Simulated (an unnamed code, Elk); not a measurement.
## Core levels of NbRu

```
Nb Ru
1.0
     3.18400    0.00000    0.00000
     0.00000    3.18400    0.00000
     0.00000    0.00000    3.18400
Nb Ru
1 1
Direct
  0.00000 0.00000 0.00000
  0.50000 0.50000 0.50000
```

Atoms are numbered in the order listed.

The cell is COD entry 1523398, as deposited and not checked against the literature; nothing was relaxed.

Spin polarisation is left out, and whether a magnetic state lies lower isn't shown here.

Method: Elk 11.2.3 with local patches, DFT, PBE, all-electron APW+lo, Dirac cores, scalar-relativistic bands.

Sampling and basis: a Γ-centred 9×9×9 k mesh, Fermi–Dirac smearing of 0.0544 eV, R·Kmax = 8 on the mean sphere radius, lmax = 10, no spin polarisation; the unnamed code's LAPW agrees with Elk's plain run of this crystal in finding no gap (where the two part, Elk's levels and gaps are left out).

Levels are Kohn–Sham eigenvalues in eV below the Fermi level. Cores are solved by the Dirac equation on point nuclei, without Breit or QED terms; the bands are scalar-relativistic. These are initial-state values: measured binding energies are usually larger (except deep s levels of the heaviest atoms), while splittings and shifts carry over better.

Ru2 (sphere radius 2.40 bohr, 42.40 e inside): 1s 21923.4, 2s 3149.0, 2p1/2 2909.5, 2p3/2 2778.5, 3s 552.09, 3p1/2 459.17, 3p3/2 436.95, 3d3/2 272.54, 3d5/2 268.21

(1) List the core levels of Nb1.

(2) What are the spin–orbit splittings of the core shells of Nb1?

Shifts from these values (positive: deeper below the Fermi level) under changes of the run:

| change | Nb1 1s (eV) | Nb1 3d5/2 (eV) | Ru2 1s (eV) | Ru2 3d5/2 (eV) |
| --- | --- | --- | --- | --- |
| functional AM05 | -24.91 | +0.04 | -27.10 | +0.09 |
| functional PBEsol | -12.11 | -0.05 | -13.08 | +0.01 |
| volume scaled by 1.05 | +0.16 | +0.14 | -0.03 | -0.05 |
| volume scaled by 0.95 | -0.17 | -0.15 | +0.02 | +0.05 |

Answers

(1) 1s 18797.3, 2s 2626.6, 2p1/2 2410.2, 2p3/2 2314.4, 3s 436.08, 3p1/2 354.61, 3p3/2 339.09, 3d3/2 195.29, 3d5/2 192.40.

(2) 2p 95.8 eV, 3p 15.5 eV, 3d 2.9 eV.

Wall times with 2 atoms in the input: unnamed code, 25 s, on one thread of Arm Neoverse N1 or Arm Neoverse V2 (where recorded). Each time covers all that its run computed. Some hosts were shared, so the times are rough. The unnamed code was a development build.
